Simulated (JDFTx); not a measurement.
## LiO: equation of state with PBEsol

The system is LiO.

```
CELL_PARAMETERS angstrom
2.53812 0.00000 0.00000
0.00000 2.53812 0.00000
0.00000 0.00000 2.53812
ATOMIC_POSITIONS crystal
O 0.00000 0.00000 0.00000
Li 0.50000 0.50000 0.50000
```

The cell comes from a database or a generator and needn't be the stable form of this composition.

```yaml
Program: JDFTx 1.7.0 (patched build)
Task: equation of state
Functional: PBEsol
Potentials_or_basis: PseudoDojo-SR-PBEsol-0.4.1-standard with smoothed tails
Cutoff: 1143 eV
Density_cutoff: 9143 eV
k_mesh: 10 × 10 × 10
Occupations: fermi-dirac, width 0.05 eV
Spin: no spin polarisation
```

* Equilibrium volume: 7.38 Å³/atom (rough: see the caveat)
* Bulk modulus: 98 GPa (rough)

Energy against volume, from the lowest point:
| volume (Å³/atom) | energy (meV/atom) |
| --- | --- |
| 7.685 | 0.00 |
| 7.848 | 4.55 |
| 8.012 | 10.71 |
| 8.175 | 18.29 |
| 8.339 | 27.14 |
| 8.502 | 37.11 |
| 8.666 | 48.09 |

Caveat: the minimum lies near or beyond the end of the volumes run.
